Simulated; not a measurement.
## TiZn: moving Zn off its site

TiZn, Pm-3m, a = 3.124 Å (as given, not relaxed at this level: -2.8 GPa). The structure is a Materials Project entry; whether it is the stable form wasn't checked. The program: PBEsol, PAW, 420 eV, Γ-centred 16×16×16 mesh on 2 atoms, Gaussian smearing 0.15 eV; no spin polarisation.

```xyz
2
Lattice="3.1237 0.0000 0.0000 0.0000 3.1237 0.0000 0.0000 0.0000 3.1237" Properties=species:S:1:pos:R:3 pbc="T T T"
Ti    1.5619    1.5619    1.5619
Zn    0.0000    0.0000    0.0000
```

Atom 2 (Zn) moves by x along the unit vector (-0.577, -0.577, -0.577), with its periodic images; all else is held. y is the free energy of the cell over the start, F the force along the path summed over the moved atoms. Symmetry makes y even in x.

```tsv
x (Å)	y (meV)	F (eV/Å)
-0.3000	?	?
-0.1500	58.5	0.80
0.0000	0.0	0.00
0.0750	14.4	-0.39
0.1125	32.6	-0.59
0.1875	92.5	-1.02
0.2250	135.0	-1.25
0.2625	186.6	-1.51
```

Question: Fit y = c2 x² + c4 x⁴ to the energies of the other rows, give the force constant, and predict energy and force of the missing row.

Answer: Least squares on the rows shown. y = 2549.3 x² + 2307.9 x⁴. The force constant is 2 c2 = 5.10 eV/Å², for the cell as given, at -2.8 GPa (for all images moving together, not for a lone atom). With two atoms in a cubic cell this is the optical mode at Γ (in a metal it hangs on mesh and smearing): ω = 521.5 √(2 c2/μ) = 224 cm⁻¹ for μ = 27.63 u. The force −dy/dx at the missing row is 1.78 eV/Å (computed 1.78). At x = -0.3000 the fit asked for gives 248.1 meV. The run gave 248.2 meV, so the fit is 0.1 meV too low, a small miss on the scale of the series.

Timing: 8 of the runs behind this (PBEsol single point; inputs of 2 atoms) took 1.7 to 6.4 s of wall time each (median 6.2 s), on one thread (processor not recorded). The program was a development build.
